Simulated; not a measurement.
Which metal conducts best in a thin wire?

Plane-wave DFT, PBEsol, scalar-relativistic PAW potentials, cutoff 420 eV, no spin-orbit coupling; no spin polarisation. Relaxed crystals; Boltzmann transport at 300 K with one relaxation time τ for all states, on bands interpolated from the mesh shown (Fermi–Dirac smearing 0.15 eV in the self-consistent run).

```csv
metal,k mesh,"σ/τ xx, yy, zz (10²⁰ Ω⁻¹ m⁻¹ s⁻¹)","N(E_F) (states eV⁻¹ nm⁻³, both spins)"
Cu₃Sn (Pmmn),8×8×8,"11.83, 11.26, 10.59",18.7
ZrS (Fm-3m),14×14×14,"16.90, 16.90, 16.90",36.7
Ir (Fm-3m),20×20×20,"23.52, 23.52, 23.52",63.1
P (Pm-3m),20×20×20,"30.94, 30.94, 30.94",21.7
Ta (Fm-3m),20×20×20,"12.97, 12.97, 12.97",64.4
Ti (P6_3/mmc),18×18×10,"3.12, 3.12, 3.25",53.8
```

Q: Get the Fermi velocity and ρλ of each, along its best-conducting axis, without knowing τ.

A: The trace of σ/τ is e²N(E_F)⟨v²⟩, which gives the root mean square velocity. With ρ = 1/((σ/τ)τ) and λ = vτ the time drops out: ρλ = v/(σ/τ).
| metal | v (10⁵ m/s) | ρλ (10⁻¹⁶ Ω m²) |
| --- | --- | --- |
| Ir (Fm-3m) | 8.36 | 3.6 |
| Ta (Fm-3m) | 6.14 | 4.7 |
| P (Pm-3m) | 16.34 | 5.3 |
| ZrS (Fm-3m) | 9.28 | 5.5 |
| Cu₃Sn (Pmmn) | 10.60 | 9.0 |
| Ti (P6_3/mmc) | 3.32 | 10.2 |

ρλ measures the inverse of the Fermi surface's area in k space (1/(ρλ) = e²S_F/(12π³ħ) for an isotropic metal), not the velocity: slow d electrons on a large surface can match fast s electrons. Copper's value in the literature is about 6.7×10⁻¹⁶ Ω m².

Q: How much resistivity do surfaces and grain boundaries add in a square wire 10 nm wide, with diffuse surfaces, grains as wide as the wire and a reflection coefficient of 0.3?

A: In the common approximations to Fuchs–Sondheimer and Mayadas–Shatzkes, Δρ = ρλ [3(1 − p)/(4d) + 3R/(2D(1 − R))], with specularity p = 0, R = 0.3, and width d and grain size D both 10 nm, so Δρ = ρλ × 1.39×10⁸ m⁻¹: Ir (Fm-3m) 4.9 μΩ cm, Ta (Fm-3m) 6.6 μΩ cm, P (Pm-3m) 7.4 μΩ cm, ZrS (Fm-3m) 7.7 μΩ cm, Cu₃Sn (Pmmn) 12.5 μΩ cm, Ti (P6_3/mmc) 14.2 μΩ cm. The rise is smallest in Ir (Fm-3m). The wire's resistivity is this plus the bulk value, which needs phonon and disorder scattering and wasn't computed, so a small ρλ is needed but not enough: a wire metal must also be stable, stay ordered and resist electromigration and oxidation. One τ for all states gives, as a rule, a lower ρλ than one λ would, by some tens of per cent where velocities vary over the Fermi surface, which flatters d metals against copper, and the values hang on the mesh.

Spin-orbit coupling, left out, matters for the members with heavy elements.

Cost: about 46 core-minutes for the runs cited, on AMD EPYC 9B45 (Zen 5), AMD EPYC 7R43 (Zen 3), Intel Xeon 6975P-C (Granite Rapids) and other processors (shared hosts).